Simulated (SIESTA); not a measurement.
The system is In2Au.

```
Au In
1.0
     0.00000    3.25100    3.25100
     3.25100    0.00000    3.25100
     3.25100    3.25100    0.00000
Au In
1 2
Direct
  0.00000 0.00000 0.00000
  0.75000 0.75000 0.75000
  0.25000 0.25000 0.25000
```

```yaml
Program: SIESTA 5.4.2
Task: single point
Functional: PBE
Potentials_or_basis: PseudoDojo 0.4 standard (PBE files)
Basis: DZP (energy shift 0.003 Ry; two zetas on semicore shells)
Grid_cutoff: 800 Ry
Energy_shift: 0.003 Ry
k_mesh: 7 × 7 × 7
Occupations: fermi-dirac, width 0.05 eV
Spin: no spin polarisation
```

On this cell: pressure 6.8 GPa; largest force zero by symmetry; band gap on the k mesh none (metal or under the smearing width).

The same run follows on a disturbed copy (atoms moved at random, drawn with an rms of 0.05 Å):

```
Au In
1.0
     0.00000    3.25100    3.25100
     3.25100    0.00000    3.25100
     3.25100    3.25100    0.00000
Au In
1 2
Cartesian
  0.0200 0.0297 0.0156
  4.9081 4.8397 4.9181
  1.5866 1.5791 1.6154
```

Task: What does the disturbed cell give?

Result: The energy (extrapolated to zero smearing) moves by +12.0 meV/atom; pressure 7.2 GPa; largest force 0.606 eV/Å; band gap on the k mesh none (metal or under the smearing width).

Forces on the atoms (eV/Å):
```
Au  -0.236 -0.552 -0.080
In  -0.135  0.219 -0.172
In   0.371  0.332  0.252
```

Stress tensor (GPa, compression positive):
```
7.30 0.96 0.19
0.96 7.02 1.12
0.19 1.12 7.29
```

Caveats: short orbitals over semicore shells can move pressures by several GPa; the basis of atomic orbitals isn't converged, which shifts pressures, moduli and gaps.

Timing: two timed runs behind this (PBE single point; inputs of 3 atoms) took 2.3 min of wall time each, on one thread of Arm Neoverse V1. Launch command of the longer: `siesta In2Au.fdf > In2Au.out 2>&1`. The hosts were shared with other jobs.
